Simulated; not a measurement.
**La₂CN₃Cl: pressure and gap against volume**

A database entry relaxed whole under r2SCAN (Cmmm):

```
La C N Cl
1.0
     4.81564   -6.72238    0.00000
     4.81564    6.72238    0.00000
     0.00000    0.00000    3.94640
La C N Cl
4 2 6 2
Direct
  0.63814 0.36186 0.00000
  0.36186 0.63814 0.00000
  0.21167 0.21167 0.50000
  0.78833 0.78833 0.50000
  0.00000 0.50000 0.50000
  0.50000 0.00000 0.50000
  0.34408 0.34408 0.00000
  0.65592 0.65592 0.00000
  0.85040 0.49545 0.50000
  0.14960 0.50455 0.50000
  0.50455 0.14960 0.50000
  0.49545 0.85040 0.50000
  0.87731 0.12269 0.00000
  0.12269 0.87731 0.00000
```

The cell was scaled uniformly, its shape held, and the atoms relaxed at each volume with plane-wave PAW DFT (r2SCAN, 500 eV, 4×4×8 Γ-centred mesh, fermi-dirac occupations of width 0.020 eV; no spin, no spin-orbit coupling). One row is withheld.

```json
{"volume (Å³/atom)": "17.156", "energy over the lowest (meV/atom)": "17.8", "pressure (GPa)": "5.52", "gap over mesh and path (eV)": "2.150"}
{"volume (Å³/atom)": "17.521", "energy over the lowest (meV/atom)": "7.6", "pressure (GPa)": "3.48", "gap over mesh and path (eV)": "2.140"}
{"volume (Å³/atom)": "17.886", "energy over the lowest (meV/atom)": "1.8", "pressure (GPa)": "1.65", "gap over mesh and path (eV)": "2.127"}
{"volume (Å³/atom)": "18.251", "energy over the lowest (meV/atom)": "0.0", "pressure (GPa)": "0.00", "gap over mesh and path (eV)": "2.109"}
{"volume (Å³/atom)": "18.616", "energy over the lowest (meV/atom)": "1.7", "pressure (GPa)": "-1.49", "gap over mesh and path (eV)": "2.092"}
{"volume (Å³/atom)": "18.981", "energy over the lowest (meV/atom)": "?", "pressure (GPa)": "?", "gap over mesh and path (eV)": "?"}
{"volume (Å³/atom)": "19.346", "energy over the lowest (meV/atom)": "14.5", "pressure (GPa)": "-4.03", "gap over mesh and path (eV)": "2.044"}
```

Question: Fit the pressures of the other rows to the third-order Birch-Murnaghan form.

Answer: With f = [(V₀/V)^(2/3) − 1]/2 and P = 3B₀f(1 + 2f)^(5/2)[1 + 3(B₀′ − 4)f/2], least squares gives V₀ = 18.25 Å³ an atom, B₀ = 78.3 GPa and B₀′ = 4.2; the rows miss the fit by less than 0.01 GPa. The slope of the energies differs from these pressures by less than 0.05 GPa.

Question: How does the gap move with volume?

Answer: A parabola in ln(V/V₀) through the other rows has the slope dE_g/d ln V = -0.9 eV at V₀, so by B₀ the gap moves by +11 meV a GPa at this fixed shape: it widens under pressure.

Question: What does the withheld row hold?

Answer: The fit gives -2.83 GPa at 18.981 Å³; the run gave -2.83 GPa and 6.7 meV an atom. Its gap is 2.069 eV, against 2.069 eV from the parabola.

Caveats: the shape of the cell was held, so B₀ is an upper bound where the axes differ in stiffness; 0 K, fixed nuclei; the symmetry was kept, and this need not be the phase that is stable at 0 K; one mesh for all volumes; r2SCAN gaps lie as a rule under measured ones; the slope of the gap can be off by tens of per cent, more where shallow d levels or spin-orbit coupling act on the edges; pressure is positive in compression.

Time and hardware: 8 timed runs behind this (inputs of 14 atoms) took 74 s to 3 min of wall time each (median 2.1 min), on 4 threads of Intel Xeon Platinum 8375C (Ice Lake). Launch command: `dft run input.yaml --threads 4 --pin off --max-ram 10240MiB --backend cpu --events-out ev --progress --plain --runs-dir out`. The hosts were shared with other jobs. The program was a development build.
